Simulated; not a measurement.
CaCu2Si2 and its substituted relatives

Level of theory: DFT r2SCAN, scalar-relativistic, plane waves, PAW. Run with 500 eV cutoff, 12×12×12 k-mesh, Gaussian smearing of 0.10 eV, no spin polarisation.

The relaxed crystal:

```cif
data_structure
_symmetry_space_group_name_H-M 'P 1'
_symmetry_Int_Tables_number 1
_cell_length_a 5.6961
_cell_length_b 5.6961
_cell_length_c 5.6961
_cell_angle_alpha 138.532
_cell_angle_beta 138.532
_cell_angle_gamma 60.090
_cell_volume 80.21
loop_
_atom_site_label
_atom_site_type_symbol
_atom_site_fract_x
_atom_site_fract_y
_atom_site_fract_z
_atom_site_occupancy
Ca1 Ca 0.00000 0.00000 0.00000 1
Si1 Si 0.37981 0.37981 0.00000 1
Si2 Si 0.62019 0.62019 0.00000 1
Cu1 Cu 0.75000 0.25000 0.50000 1
Cu2 Cu 0.25000 0.75000 0.50000 1
```

Each substitution replaces an element on all its sites; cell and atoms are then relaxed within the symmetry of the start. The crystals needn't be the stable forms of their compositions. Lengths are those of the primitive cell. Mesh and smearing follow each crystal's size and gap, and all runs are without spin polarisation.

Energies of formation count from the elements' standard states in the same functional (gases as molecules, bromine and mercury as crystals, carbon as graphite, phosphorus as black phosphorus), at zero temperature and without zero-point motion.

Spin-orbit coupling is left out, which matters for the bands and energies of heavy elements.

| formula | V (Å³/atom) | a (Å) | b (Å) | c (Å) | gap (eV) | space group | ΔH_f (eV/atom) |
| --- | --- | --- | --- | --- | --- | --- | --- |
| CaCu2Si2 | 16.04 | 5.696 | 5.696 | 5.696 | metal | I4/mmm (139) | -0.433 |

Problem. After Ca→Be, what comes out?

Solution. BeCu2Si2: the volume per atom drops by 2.57 Å³ to 13.47 Å³ (-16.1 %), it is a metal, the formation energy is 0.396 eV/atom against -0.433 before, space group I4/mmm (139).

Problem. After Ca→Pb, what comes out?

Solution. Cu2Si2Pb: the volume per atom goes up by 0.87 Å³ to 16.91 Å³ (+5.4 %), it is a metal, the formation energy is 0.186 eV/atom against -0.433 before, space group I4/mmm (139).

Problem. After Ca→Cd, what comes out?

Solution. CdCu2Si2: the volume per atom goes down by 0.50 Å³ to 15.54 Å³ (-3.1 %), it is a metal, the formation energy is 0.172 eV/atom against -0.433 before, space group I4/mmm (139).

Run times: 10 of the runs behind this took 3 s to 7.8 min of wall time each (median 16 s), on one thread of Arm Neoverse V2 or Intel Xeon at 2.5 GHz (Skylake/Cascade Lake), where recorded. Launch command of the longest: `dft run input.yaml --threads 1 --pin off --max-ram 2560MiB --backend cpu --events-out ev --progress --plain --runs-dir out`. Some hosts were shared with other jobs. The program was a development build.
